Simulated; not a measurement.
**Equation of state of Cs₂PdF₆ and its gap**

A database entry relaxed whole under r2SCAN (Fm-3m):

```
Cs Pd F
1.0
     0.00000    4.50565    4.50565
     4.50565    0.00000    4.50565
     4.50565    4.50565    0.00000
Cs Pd F
2 1 6
Direct
  0.25000 0.25000 0.25000
  0.75000 0.75000 0.75000
  0.00000 0.00000 0.00000
  0.78678 0.21322 0.21322
  0.21322 0.78678 0.21322
  0.21322 0.78678 0.78678
  0.78678 0.21322 0.78678
  0.21322 0.21322 0.78678
  0.78678 0.78678 0.21322
```

The cell was scaled uniformly, its shape held, and the atoms relaxed at each volume with plane-wave PAW DFT (r2SCAN, 500 eV, 6×6×6 Γ-centred mesh, fermi-dirac occupations of width 0.020 eV; no spin, no spin-orbit coupling). One row is withheld.

```csv
volume (Å³/atom),energy over the lowest (meV/atom),pressure (GPa),gap over mesh and path (eV)
19.107,4.6,1.29,2.759
19.513,2.0,0.82,2.780
19.920,0.5,0.37,2.797
20.326,0.0,0.00,2.813
20.733,0.4,-0.33,2.828
21.139,?,?,?
21.546,3.6,-0.84,2.856
```

Problem. Fit the pressures of the other rows to the third-order Birch-Murnaghan form.

Solution. With f = [(V₀/V)^(2/3) − 1]/2 and P = 3B₀f(1 + 2f)^(5/2)[1 + 3(B₀′ − 4)f/2], least squares gives V₀ = 20.33 Å³ an atom, B₀ = 17.4 GPa and B₀′ = 6.1; the rows miss the fit by 0.01 GPa. The slope of the energies differs from these pressures by less than 0.05 GPa.

Problem. How does the gap move with volume?

Solution. A parabola in ln(V/V₀) through the other rows has the slope dE_g/d ln V = +0.8 eV at V₀, so by B₀ the gap moves by -46 meV a GPa: it narrows under pressure.

Problem. What does the withheld row hold?

Solution. The fit gives -0.60 GPa at 21.139 Å³; the run gave -0.61 GPa and 1.7 meV an atom. Its gap is 2.842 eV, against 2.842 eV from the parabola.

Caveats: the shape of the cell was held; 0 K, fixed nuclei; the symmetry was kept, and this need not be the phase that is stable at 0 K; one mesh for all volumes; r2SCAN gaps lie as a rule under measured ones; the slope of the gap can be off by tens of per cent, more where shallow d levels or spin-orbit coupling act on the edges; pressure is positive in compression.

Run times: 8 timed runs behind this (inputs of 9 atoms) needed 16 to 26 s of wall time each (median 24 s), on 4 threads of Intel Xeon Platinum 8488C (Sapphire Rapids). Launch command: `dft run input.yaml --threads 4 --pin off --max-ram 10240MiB --backend cpu --events-out ev --progress --plain --runs-dir out`. The hosts were shared, so the times are rough. The program was a development build.
